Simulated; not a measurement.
Generalised stacking fault in LiNbO3

Theory: DFT r2SCAN, scalar-relativistic, plane waves, PAW. Settings: plane waves to 500 eV, k-mesh 5×5×3 (Γ-centred), Gaussian smearing 0.05 eV. No spin polarisation. Energies are free energies at this smearing, counted from the undisturbed cell; pressure is positive in compression.

Reference structure (relaxed at this level; this form isn't the usual structure):

```
Li Nb O
1.0
    -5.20901    0.00000    0.00000
    -2.60451   -4.51114    0.00000
    -2.60451   -1.50371    9.47731
Li Nb O
4 4 12
Direct
  0.32166 0.32166 0.95087
  0.82166 0.82166 0.45087
  0.17834 0.17834 0.38083
  0.67834 0.67834 0.88083
  0.42811 0.42811 0.63152
  0.92811 0.92811 0.13152
  0.07189 0.07189 0.70018
  0.57189 0.57189 0.20018
  0.58938 0.84893 0.28251
  0.08938 0.34893 0.78251
  0.19503 0.58938 0.28251
  0.69503 0.08938 0.78251
  0.84893 0.19503 0.28251
  0.34893 0.69503 0.78251
  0.91062 0.65107 0.04919
  0.41062 0.15107 0.54919
  0.30497 0.91062 0.04919
  0.80497 0.41062 0.54919
  0.65107 0.30497 0.04919
  0.15107 0.80497 0.54919
```

The cut lies on the cell's a–b face, a (0 0 -1) plane (indices in the standard cell, whose axes needn't be the Cartesian ones shown) of area 23.50 Å², between layers 0.93 Å apart. Vector c is tilted by f times 1·a + 0·b (length 5.209 Å) with the atoms' Cartesian places fixed: one unrelaxed fault a cell.

```tsv
f	γ (mJ/m²)	shear traction, the slope of γ along the slip (GPa)	gap on the mesh (eV)
0.0000	0	0.0	4.49
0.1000	?	4.8	?
0.2000	457	7.2	4.30
0.4000	1626	26.7	4.09
0.8000	2079	-69.2	4.38
```

Give the withheld values.

γ (mJ/m²) at f = 0.1000: 129; gap on the mesh (eV) at f = 0.1000: 4.43.

Cost: 5 runs of about 11 core-minutes in all, on Arm Neoverse V2 (shared hosts).